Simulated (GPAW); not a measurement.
# Ti3Pt (Pm-3n) in GPAW: settings compared, part 2 of 2

GPAW 26.7.0. Earlier steps stand in the parts before.

## (5) Relaxation of cell and atoms, PBEsol+D3(BJ)+ATM

run.py

```python
from ase import Atoms
from ase.calculators.mixing import SumCalculator
from ase.filters import FrechetCellFilter
from ase.io import write
from ase.optimize import BFGS
from dftd3.ase import DFTD3
from gpaw import GPAW, PW, setup_paths

setup_paths.insert(0, '.')

atoms = Atoms(['Pt', 'Pt', 'Ti', 'Ti', 'Ti', 'Ti', 'Ti', 'Ti'],
              cell=[[5.03, 0.0, 0.0],
                    [0.0, 5.03, 0.0],
                    [0.0, 0.0, 5.03]],
              scaled_positions=[[0.5, 0.5, 0.5],
                                [0.0, 0.0, 0.0],
                                [0.0, 0.5, 0.25],
                                [0.0, 0.5, 0.75],
                                [0.5, 0.25, 0.0],
                                [0.75, 0.0, 0.5],
                                [0.5, 0.75, 0.0],
                                [0.25, 0.0, 0.5]],
              pbc=True)

calc = GPAW(mode=PW(600),
            xc='PBEsol',
            kpts={'size': (5, 5, 5), 'gamma': True},
            occupations={'name': 'fermi-dirac', 'width': 0.05},
            nbands=89,
            convergence={'density': 1e-05, 'forces': 0.0001},
            maxiter=150,
            txt='gpaw.txt')
atoms.calc = SumCalculator([calc, DFTD3(damping='d3bj', params_tweaks=dict(method='pbesol', atm=True))])
opt = BFGS(FrechetCellFilter(atoms), trajectory='relax.traj', logfile='-')
done = opt.run(fmax=0.02, steps=60)
calc.write('gs.gpw')
write('result.traj', atoms)
print('Converged:', done)
print('Cell:', atoms.cell.cellpar().round(4))
print('Volume:', round(atoms.get_volume(), 4))
print(atoms.get_scaled_positions().round(5))
```

Potentials or basis: PAW data sets generated in the run's folder for this functional, pw.

On the command line:

```console
$ gpaw-setup -f PBEsol Pt Ti
$ OMP_NUM_THREADS=1 python run.py
```

gpaw.txt:

```text
__  _  _
 | _ |_)|_||  |
 |__||  | ||/\| - 26.7.0

Input parameters:
  mode=PW(ecut=600.0),
  convergence={'density': 1e-05, 'forces': 0.0001},
  kpts=MonkhorstPack(size=(5, 5, 5), gamma=True),
  maxiter=150,
  nbands=89,
  occupations=Occupations(name='fermi-dirac', width=0.05),
  xc=XC(name='PBEsol')

Diagonalizing LCAO Hamiltonian
Converting LCAO to pw mode
    .-----------.
   /|           |
  / |           |
 * Ti           |
 |  |           |
 |  |    Pt     |
 | TTi----Ti----.
 | /     Ti    /
 |/     Ti    /
 Pt----------*

Atoms  # Å, Bohr magnetons
|   | symbol |        x |        y |        z |    initial magnetic moments |
|---|--------|----------|----------|----------|-----------------------------|
| 0 |     Pt | 2.515000 | 2.515000 | 2.515000 | ( 0.0000,  0.0000,  0.0000) |
| 1 |     Pt | 0.000000 | 0.000000 | 0.000000 | ( 0.0000,  0.0000,  0.0000) |
| 2 |     Ti | 0.000000 | 2.515000 | 1.257500 | ( 0.0000,  0.0000,  0.0000) |
| 3 |     Ti | 0.000000 | 2.515000 | 3.772500 | ( 0.0000,  0.0000,  0.0000) |
| 4 |     Ti | 2.515000 | 1.257500 | 0.000000 | ( 0.0000,  0.0000,  0.0000) |
| 5 |     Ti | 3.772500 | 0.000000 | 2.515000 | ( 0.0000,  0.0000,  0.0000) |
| 6 |     Ti | 2.515000 | 3.772500 | 0.000000 | ( 0.0000,  0.0000,  0.0000) |
[... 790 lines left out ...]
|----------|----------|----------|
| -0.00000 |  0.00000 |  0.00000 |  # Pt   0
| -0.00000 | -0.00000 |  0.00000 |  # Pt   1
|  0.00000 |  0.00000 |  0.00006 |  # Ti   2
|  0.00000 |  0.00000 | -0.00006 |  # Ti   3
|  0.00000 |  0.00006 | -0.00000 |  # Ti   4
| -0.00006 |  0.00000 |  0.00000 |  # Ti   5
|  0.00000 | -0.00006 |  0.00000 |  # Ti   6
|  0.00006 |  0.00000 |  0.00000 |  # Ti   7
[... 5 lines left out ...]
               Pt
         TTi    Ti
                Ti

       Pt     Ti

Atoms  # Å, Bohr magnetons
|   | symbol |         x |         y |         z |    initial magnetic moments |
|---|--------|-----------|-----------|-----------|-----------------------------|
| 0 |     Pt |  2.465576 |  2.465576 |  2.465576 | ( 0.0000,  0.0000,  0.0000) |
| 1 |     Pt |  0.000000 | -0.000000 |  0.000000 | ( 0.0000,  0.0000,  0.0000) |
| 2 |     Ti | -0.000000 |  2.465576 |  1.232786 | ( 0.0000,  0.0000,  0.0000) |
| 3 |     Ti | -0.000000 |  2.465576 |  3.698365 | ( 0.0000,  0.0000,  0.0000) |
| 4 |     Ti |  2.465576 |  1.232786 | -0.000000 | ( 0.0000,  0.0000,  0.0000) |
| 5 |     Ti |  3.698365 | -0.000000 |  2.465576 | ( 0.0000,  0.0000,  0.0000) |
| 6 |     Ti |  2.465576 |  3.698365 | -0.000000 | ( 0.0000,  0.0000,  0.0000) |
| 7 |     Ti |  1.232786 | -0.000000 |  2.465576 | ( 0.0000,  0.0000,  0.0000) |
[... 171 lines left out ...]
SCF iterations
|iter     | |      energy | eigst |  dens |force |
|---------|-|-------------|-------|-------|------|
|iter:   1| |  -62.817490 | -2.10 |       |      |
|iter:   2| |  -62.816257 | -3.59 | -2.56 |      |
|iter:   3| |  -62.812952c| -4.00 | -2.63 |      |
|iter:   4| |  -62.812973c| -4.89 | -3.22 |      |
|iter:   5| |  -62.813030c| -5.98 | -3.62 |      |
|iter:   6| |  -62.813069c| -5.64 | -3.83 |      |
|iter:   7| |  -62.813070c| -6.90 | -4.66 |      |
|iter:   8| |  -62.813070c| -7.55c| -4.93 |      |
|iter:   9| |  -62.813070c| -7.58c| -5.10c|      |
|iter:  10| |  -62.813070c| -7.96c| -5.71c|-4.64c|

Converged in 10 steps
Energy contributions relative to reference atoms: (reference = -1139657.667889)
[... 40 lines left out ...]
No gap
No difference between direct/indirect transitions

Stress tensor  # eV/Ang^3
|         x |         y |         z |
|-----------|-----------|-----------|
| -0.035689 |  0.000000 |  0.000000 |
|  0.000000 | -0.035689 | -0.000000 |
|  0.000000 | -0.000000 | -0.035689 |

Forces  # eV/Ang
|        x |        y |        z |
|----------|----------|----------|
|  0.00000 |  0.00000 | -0.00000 |  # Pt   0
|  0.00000 |  0.00000 |  0.00000 |  # Pt   1
|  0.00000 |  0.00000 | -0.00001 |  # Ti   2
|  0.00000 |  0.00000 |  0.00001 |  # Ti   3
|  0.00000 | -0.00001 | -0.00000 |  # Ti   4
|  0.00001 |  0.00000 |  0.00000 |  # Ti   5
|  0.00000 |  0.00001 |  0.00000 |  # Ti   6
| -0.00001 |  0.00000 |  0.00000 |  # Ti   7

# Writing to gs.gpw (mode='')
```

stdout:

```text
Step          Energy          fmax
BFGS:    0      -67.556060        0.981136
BFGS:    1      -67.592994        0.900176
BFGS:    2      -67.759118        0.068883
BFGS:    3      -67.762095        0.004086
Converged: True
Cell: [ 4.9312  4.9312  4.9312 90.     90.     90.    ]
Volume: 119.9071
[[0.5  0.5  0.5 ]
 [0.   0.   0.  ]
 [0.   0.5  0.25]
 [0.   0.5  0.75]
 [0.5  0.25 0.  ]
 [0.75 0.   0.5 ]
 [0.5  0.75 0.  ]
 [0.25 0.   0.5 ]]
```

It took 5.8 min on 1 thread of Arm Neoverse V2, shared host; peak memory 0.44 GiB.

What came out:

```yaml
Free_energy: -67.7991 eV
Relaxed_volume: 14.99 Å³/atom
Relaxed_cell: a = 4.931 Å, b = 4.931 Å, c = 4.931 Å, α = 90.00°, β = 90.00°, γ = 90.00°
Space_group_after_relaxing_to_0.05_Å: Pm-3n (No. 223)
Energy_gained_by_relaxing: 25.8 meV/atom
Ionic_steps: 4
Pressure_after_relaxing: 0.0 GPa
Band_gap_on_the_k_mesh: none (metal or under the smearing width)
Dispersion_energy_per_atom: -0.619 eV
```

The path:
| step | energy change (eV) | largest force (eV/Å) | pressure (GPa) | volume (Å³) |
| --- | --- | --- | --- | --- |
| 1 | 0.0000 | 0.0000 | -9.88 | 127.26 |
| 2 | -0.0369 | 0.0000 | -9.11 | 126.60 |
| 3 | -0.2031 | 0.0001 | 0.74 | 119.41 |
| 4 | -0.2060 | 0.0000 | -0.04 | 119.91 |

Final structure:
```
CELL_PARAMETERS angstrom
4.93115 0.00000 0.00000
0.00000 4.93115 0.00000
0.00000 0.00000 4.93115
ATOMIC_POSITIONS crystal
Pt 0.50000 0.50000 0.50000
Pt 0.00000 0.00000 0.00000
Ti 0.00000 0.50000 0.25000
Ti 0.00000 0.50000 0.75000
Ti 0.50000 0.25000 0.00000
Ti 0.75000 0.00000 0.50000
Ti 0.50000 0.75000 0.00000
Ti 0.25000 0.00000 0.50000
```

Levels at points of the mesh, in eV from the Fermi level:
```
           k point  band 48  band 49  band 50  band 51  band 52  band 53  band 54  band 55  band 56  band 57
(0.00, 0.00, 0.00)    -1.03    -0.95    -0.83    -0.83    -0.83    -0.46    -0.40    -0.40     1.09     1.09
```

Caveat: the real-space grid changes only in steps as the cell moves; pairwise dispersion overbinds metals, which lowers pressure and volume. The run has no spin-orbit coupling, so splittings on Pt are missing.

## (6) Summary

| level | gap on the mesh (eV) | pressure (GPa) | relaxed volume (Å³/atom) |
| --- | --- | --- | --- |
| PBEsol | none | 0.1 | 15.45 |
| PBEsol+D3 | none | -0.1 | 14.81 |
| PBEsol+D3(BJ) | none | -0.1 | 14.84 |
| PBEsol+D3(BJ)+ATM | none | 0.0 | 14.99 |

Alike in all rows: task relaxation of cell and atoms; potentials or basis PAW data sets generated in the run's folder for this functional, pw; no spin polarisation; cell relaxed; k mesh 5 × 5 × 5; cutoff (eV) 600; smearing fermi-dirac 0.05 eV.

Caveats: the real-space grid changes only in steps as the cell moves; pairwise dispersion overbinds metals, which lowers pressure and volume (some runs).

Total energies depend on the potentials used, so only differences within one code and one set of settings carry meaning.
